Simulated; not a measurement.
Ta2CN: the effect of functional

The system is Ta2CN.

```
Ta N C
1.0
     3.14677    0.00000    0.00000
     0.00000    3.14677    0.00000
     0.00000    0.00000    4.45770
Ta N C
2 1 1
Direct
  0.50000 0.50000 0.50000
  0.00000 0.00000 0.00000
  0.50000 0.50000 0.00000
  0.00000 0.00000 0.50000
```

The cell comes from a database or a generator and needn't be the stable form of this composition.

Alike in all runs:

- Program: an electronic-structure code
- Task: band structure
- Potentials or basis: all-electron LAPW, scalar-relativistic
- Basis error allowed: 0.002 eV/atom
- k mesh: 8 × 8 × 6
- Occupations: fermi-dirac, width 0.05 eV
- Spin: no spin polarisation

| functional | cutoff | pressure (GPa) |
| --- | --- | --- |
| PBEsol | 323 eV (chosen from the basis error) | -10.2 |
| LDA | 322 eV (chosen from the basis error) | ? |
| r2SCAN | 323 eV (chosen from the basis error) | -5.5 |

What does the run with functional LDA give?

Pressure -16.3 GPa.

Wall time of the runs with 4 atoms in the input: PBEsol band structure, 35 s; LDA band structure, 37 s; r2SCAN band structure, 45 s. They ran on 2 threads of AMD EPYC 7R43 (Zen 3). Each time covers all that its run computed. The hosts were shared with other jobs. The program was a development build.
